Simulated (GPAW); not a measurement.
Input of a GPAW 26.7.0 run:

File run.py:

```python
from ase.io import read
from gpaw import PW
from gpaw.dft import DFT

atoms = read('NbC.xyz')

dft = DFT(atoms,
          mode=PW(800),
          xc='MGGA_X_R2SCAN+MGGA_C_R2SCAN',
          kpts={'size': (10, 10, 10), 'gamma': True},
          occupations={'name': 'fermi-dirac', 'width': 0.05},
          setups={'Nb': '5'},
          nbands=-11,
          convergence={'density': 1e-05, 'energy': 1e-05},
          maxiter=150,
          txt='gpaw.txt')
print(f'Energy: {dft.calculate_energy():.6f} eV')
print('Forces (eV/A):')
print(dft.calculate_forces().round(4))
print('Stress (eV/A^3):', dft.calculate_stress().round(6))
dft.write_gpw_file('gs.gpw')
```

File NbC.xyz:

```xyz
2
Lattice="0.0000000000 2.2345500000 2.2345500000 2.2345500000 0.0000000000 2.2345500000 2.2345500000 2.2345500000 0.0000000000" Properties=species:S:1:pos:R:3 pbc="T T T"
Nb     0.0000000000      0.0000000000      0.0000000000
C      2.2345500000      2.2345500000      2.2345500000
```

Potentials or basis: GPAW PAW data sets (gpaw-data 1.2.1), other valence, pw.

The run is started by

```console
$ OMP_NUM_THREADS=1 python run.py
```

Problem. What does it give for the pressure?

Solution. 10.5 GPa.

Problem. What does it give for the band gap on the k mesh?

Solution. None (metal or under the smearing width).

Caveat: the PAW data sets were made with another functional, which shifts forces and pressure a little.

The r2SCAN single point behind this (2 atoms in its input) took 77 s on one thread of Arm Neoverse V1. The host was shared with other jobs.
